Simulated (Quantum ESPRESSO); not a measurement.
The system is CsMg3.

```
Cs Mg
1.0
     3.75260    0.00000    0.00000
     0.00000    4.90076    0.00000
     0.00000    0.00000    8.43452
Cs Mg
1 3
Direct
  0.50000 0.00000 0.13759
  0.50000 0.50000 0.74904
  0.00000 0.50000 0.44918
  0.00000 0.00000 0.66419
```

The cell comes from a database or a generator and needn't be the stable form of this composition.

| Quantity | Value |
| --- | --- |
| Program | Quantum ESPRESSO 7.5 |
| Task | single point |
| Functional | PBE |
| Potentials or basis | SSSP 1.3 efficiency PBE |
| Cutoff | 748 eV |
| Density cutoff | 5987 eV |
| k mesh | 7 × 6 × 3 |
| Occupations | fermi-dirac, width 0.05 eV |
| Spin | no spin polarisation |

On this cell: pressure 0.0 GPa; largest force 0.074 eV/Å; band gap on the k mesh none (metal or under the smearing width).

The same run follows on a disturbed copy (atoms moved at random, drawn with an rms of 0.05 Å):

```
CELL_PARAMETERS angstrom
3.75260 0.00000 0.00000
0.00000 4.90076 0.00000
0.00000 0.00000 8.43452
ATOMIC_POSITIONS crystal
Cs 0.49361 0.00577 0.13642
Mg 0.50258 0.49906 0.74613
Mg 0.00279 0.49678 0.45057
Mg 0.00585 0.00411 0.66298
```

What does the disturbed cell give?

The energy (extrapolated to zero smearing) moves by +0.6 meV/atom; pressure 0.1 GPa; largest force 0.137 eV/Å; band gap on the k mesh none (metal or under the smearing width).

Forces in eV/Å, atoms in the order of the input:
```
Cs   0.009 -0.028  0.001
Mg   0.016  0.054 -0.021
Mg  -0.011  0.078 -0.068
Mg  -0.014 -0.103  0.088
```

Stress tensor (GPa, compression positive):
```
-0.49  0.00 -0.02
 0.00  0.58 -0.03
-0.02 -0.03  0.10
```

Timing: of two timed runs behind this (PBE single point; inputs of 4 atoms), the shorter took 62 s of wall time and the longer 98 s, on one thread of Intel Xeon Platinum 8488C (Sapphire Rapids). Launch command: `OMP_NUM_THREADS=1 pw.x -in pw.in > pw.out`. The hosts were shared with other jobs.
